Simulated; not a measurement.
Bulk crystal (NaTl) after relaxation:

```cif
data_structure
_symmetry_space_group_name_H-M 'P 1'
_symmetry_Int_Tables_number 1
_cell_length_a 5.4294
_cell_length_b 5.4294
_cell_length_c 5.4294
_cell_angle_alpha 60.000
_cell_angle_beta 60.000
_cell_angle_gamma 60.000
_cell_volume 113.17
loop_
_atom_site_label
_atom_site_type_symbol
_atom_site_fract_x
_atom_site_fract_y
_atom_site_fract_z
_atom_site_occupancy
Na1 Na 0.50000 0.50000 0.50000 1
Na2 Na 0.75000 0.75000 0.75000 1
Tl1 Tl 0.00000 0.00000 0.00000 1
Tl2 Tl 0.25000 0.25000 0.25000 1
```

Miller indices refer to the conventional cell of Fd-3m (No. 227), a = 7.678 Å, b = 7.678 Å, c = 7.678 Å, α = 90.00°, β = 90.00°, γ = 90.00°.

The (110) slab of 4 planes, 8.1 Å thick with 15 Å of vacuum as cut; outer planes NaTl (top) and NaTl (bottom).

Theory: DFT PBE, scalar-relativistic, plane waves, PAW. Settings: cutoff 420 eV, Γ-centred mesh 7×5×1 on the computed 16-atom cell, Gaussian smearing of 0.10 eV; no spin polarisation. A dipole correction removes the field between periodic images along c.

The work function is left out: read from the slab's Fermi level and from the bulk's it differs by over 0.3 eV, so the slab is too thin for it.

With the atoms at the bulk's places:

| Item | Value |
| --- | --- |
| Surface energy (mean of both faces) | 0.30 J/m² |

(1) What changes when all atoms relax?

Slabs this thin can still miss converged surface energies by a few hundredths of a J/m² and work functions by about a tenth of an eV. Other terminations of this plane can be more stable.

Spin-orbit coupling is left out, which matters for the bands of heavy elements.

Results:

(1) The energy falls by 0.026 J/m² a face, and the largest move is 0.32 Å.

* Surface energy (mean of both faces): 0.27 J/m²

```csv
plane (bottom to top),atoms,"spacing to next, bulk (Å)",relaxed (Å),change (%),rumpling (Å)
1,Na2Tl2,2.715,2.778,+2.3,0.311
2,Na2Tl2,2.715,2.789,+2.7,0.109
3,Na2Tl2,2.715,2.778,+2.3,0.109
4,Na2Tl2,,,,0.311
```

Worked out: the slab's 16 atoms lie 1.414 eV above the same atoms in the bulk. Shared over two faces of 41.69 Å² this is 17.0 meV/Å², and 1 eV/Å² is 16.02 J/m², which gives 0.27 J/m². The top plane, flat in the bulk, buckles with Na 0.31 Å above Tl.

Relaxation lowers the NaTl(110) surface energy only from 0.30 to 0.27 J/m², although the outer planes buckle by 0.311 Å. Most of the cleavage cost therefore remains after the atoms relax. In the Zintl picture, Na donates charge to Tl, whose formally anionic sublattice forms a diamond-like covalent network. The (110) cut severs one Tl–Tl link per surface Tl but leaves the in-plane zigzag chains intact. The modest surface energy is consistent with the weak bonding expected from diffuse Tl 6p orbitals.

The outward displacement of Na relative to Tl probably reflects the difference between the two sublattices: Tl remains anchored by directional bonds, whereas Na sits in a softer, largely non-directional environment. The small energy gain despite sizeable displacements suggests a shallow energy landscape for this buckling.

All three interplanar spacings expand, the middle one most, at +2.7 %. The slab thus has no bulk-like interior, and the computed expansion can't be taken as the relaxation profile of an isolated (110) surface.

Wall-clock times, where recorded: PBE cell relaxation (4 atoms), 5.2 s; PBE single point (2 runs, 4 to 16 atoms), 8.9 to 53 s each; PBE relaxation (16 atoms), 4 min. They ran on 4 threads of Arm Neoverse V1. Launch command: `dft run input.yaml --threads 4 --pin off --max-ram 10240MiB --backend cpu --events-out ev --progress --plain --runs-dir out`. This isn't a like-for-like benchmark. The hosts were shared, so the times are rough. The program was a development build.
